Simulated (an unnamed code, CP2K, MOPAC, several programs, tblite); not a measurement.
Energy against volume for ZnCdS2 (P-4m2) from a database structure, at fixed shape and fractional coordinates, computed by several methods (PBE and r2SCAN, where shown, with plane waves in the unnamed code); the cell shown is that of r2SCAN. With free coordinates or axes held, a curve is too stiff, and on another method's shape its minimum isn't the method's own volume. It is tetragonal, P-4m2 (No. 115); conventional cell a = 3.957 Å, c = 5.701 Å, 22.32 Å³ an atom. Around Zn lie 4 S at 2.35 Å; around Cd lie 4 S at 2.53 Å; around S lie 2 Zn at 2.35 Å and 2 Cd at 2.53 Å. Calculated for a static, non-magnetic cell. Energies count from each curve's lowest point; fits are third-order Birch-Murnaghan.

Space group P-4m2 (No. 115). a = 3.957 Å, b = 3.957 Å, c = 5.701 Å, α = 90.00°, β = 90.00°, γ = 90.00°
```json
{"atom": "Zn", "site": "1d", "symmetry": "-4m2", "x": "0.0000", "y": "0.0000", "z": "0.5000"}
{"atom": "Cd", "site": "1b", "symmetry": "-4m2", "x": "0.5000", "y": "0.5000", "z": "0.0000"}
{"atom": "S", "site": "2g", "symmetry": "2mm.", "x": "0.5000", "y": "0.0000", "z": "0.2760"}
```

Q: GFN2-xTB (tblite), on the shape of the cell shown, as a cluster of 72 atoms at the zone centre, gives

| V (Å³/atom) | E (meV/atom) |
| --- | --- |
| 19.639 | 115.24 |
| 20.978 | 44.82 |
| 22.317 | 9.34 |
| 23.656 | 0.00 |
| 24.995 | 8.34 |

What equilibrium volume and bulk modulus follow?

A: V₀ = 23.63 Å³ an atom and B₀ = 39 GPa.

PBE, on the shape of its own relaxed cell:

| V (Å³/atom) | E (meV/atom) |
| --- | --- |
| 21.557 | 17.69 |
| 22.245 | 4.21 |
| 22.933 | 0.00 |
| 23.621 | 3.66 |
| 24.309 | 13.98 |

V₀ = 22.94 Å³ an atom and B₀ = 61 GPa.

Q: PM7 (MOPAC), on the shape of the cell shown, as a cluster of 72 atoms at the zone centre, gives
```
V (Å³/atom)  E (meV/atom)
     19.639        157.11
     20.978         39.02
     22.317          0.00
     23.656         19.53
     24.995         82.23
```
What equilibrium volume and bulk modulus follow?

A: V₀ = 22.48 Å³ an atom and B₀ = 112 GPa.

Q: GFN1-xTB (tblite), on the shape of the cell shown, as a cluster of 72 atoms at the zone centre, gives

| V (Å³/atom) | E (meV/atom) |
| --- | --- |
| 19.639 | 221.82 |
| 20.978 | 106.90 |
| 22.317 | 39.49 |
| 23.656 | 6.79 |
| 24.995 | 0.00 |

This method gives a far smaller gap than DFT in a full basis, or none.
What equilibrium volume and bulk modulus follow?

A: V₀ = 24.74 Å³ an atom and B₀ = 45 GPa. The lowest point lies at an end of the range, so the fit is barely bracketed.

PBE/DZVP (CP2K), on the shape of the cell shown:
```csv
V (Å³/atom),E (meV/atom)
19.639,138.08
20.978,46.61
22.317,5.66
23.656,0.00
24.995,21.17
```
V₀ = 23.20 Å³ an atom and B₀ = 60 GPa.

Spin-orbit coupling is left out.

Wall times: PBE single point in the unnamed code (5 runs, 4 atoms), 3.4 to 3.8 s each on 2 threads. They ran on Arm Neoverse V1. The hosts were shared, so the times are rough. The unnamed code was a development build.
